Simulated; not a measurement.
The system is MnIr.

```
CELL_PARAMETERS angstrom
2.72590 0.00000 0.00000
0.00000 2.72590 0.00000
0.00000 0.00000 3.64300
ATOMIC_POSITIONS crystal
Ir 0.00000 0.00000 0.00000
Mn 0.50000 0.50000 0.50000
```

Base run:

```yaml
Program: an electronic-structure code
Functional: PBE
Potentials_or_basis: all-electron LAPW, scalar-relativistic
Cutoff: 280 eV (chosen from the basis error)
Basis_error_allowed: 0.001 eV/atom
k_mesh: 10 × 10 × 7
Occupations: fermi-dirac, width 0.05 eV
Spin: collinear spin, ferromagnetic start
Starting_moments: "[0.0, 3.4] μB"
Fixed_moment: 3.4 μB
```

Its results: pressure 7.0 GPa; site moments Ir +0.18; Mn +3.18 μB.

Problem. The run is repeated on the same cell with these changes: fixed moment from 3.4 μB to 2.3 μB; moments at the start from [0.0, 3.4] to [-0.55, 2.85]. What comes out?

Solution. Pressure -3.3 GPa; site moments Ir -0.15; Mn +2.45 μB.

Caveats: the total moment is fixed, so each spin has its own Fermi level.

Timing: of two timed runs behind this (PBE single point; inputs of 2 atoms), the shorter took 80 s of wall time and the longer 87 s, on 2 threads of Intel Xeon at 2.5 GHz (Skylake/Cascade Lake). The hosts were shared, so the times are rough. The program was a development build.
